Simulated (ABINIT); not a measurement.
Runs of ABINIT 10.8.3 (patched build) on BaO. Symmetry: Fm-3m, No. 225, cubic system. Conventional cell: a = 5.500 Å, b = 5.500 Å, c = 5.500 Å, α = 90.00°, β = 90.00°, γ = 90.00°. Ba (site symmetry m-3m) is surrounded by 6 O at 2.75 Å. O (site symmetry m-3m) is surrounded by 6 Ba at 2.75 Å. 

| level | potentials or basis | k mesh | smearing | share of exact exchange | mesh quality | gap on the mesh (eV) |
| --- | --- | --- | --- | --- | --- | --- |
| PBE0 | SPMS NC PBE v1.0 | 3 × 3 × 3 | fermi-dirac 0.05 eV | 0.15 | coarse | 3.88 |
| PBE0 | SPMS NC PBE v1.0 | 3 × 3 × 3 | fermi-dirac 0.05 eV | 0.25 | coarse | 4.71 |
| PBE0 | SPMS NC PBE v1.0 | 3 × 3 × 3 | fermi-dirac 0.05 eV | 0.05 | coarse | (b) |
| HSE06 | PseudoDojo NC SR PBE v0.4.1 standard | 6 × 6 × 6 | fixed | - | not flagged | (a) |
| PBE0 | SPMS NC PBE v1.0 | 3 × 3 × 3 | fermi-dirac 0.05 eV | 0.5 | coarse | 6.83 |

Alike in all rows: task single point; no spin polarisation; cell as given; cutoff (eV) 952.

Estimate the missing entries.

(a) 3.13; (b) 3.06.

Caveats: some runs use coarse meshes; spin-orbit coupling is left out, which moves the levels of the heavy elements; exact exchange is summed on a coarse mesh, which widens gaps by tenths of an eV (some runs); an odd mesh through Γ misses points on the zone boundary, where band edges often lie (some runs); Libxc's HSE differs a little from that of other programs (some runs); this release of the barium file is off (some runs).

A k mesh can miss the band edges, and the runs leave out spin-orbit coupling on Ba.

Runs at the PBE level aren't shown here.

Wall-clock times with 2 atoms in the input: PBE0 single point (4 runs), 3 to 9.9 min each on 4 MPI ranks of Arm Neoverse N1; HSE06 single point, 43 min on 8 MPI ranks of Arm Neoverse V1. Launch command of the longest: `mpirun --bind-to none -np 8 abinit run.abi > log 2>&1`. Each time covers all that its run computed. The hosts were shared with other jobs, which can slow a run.
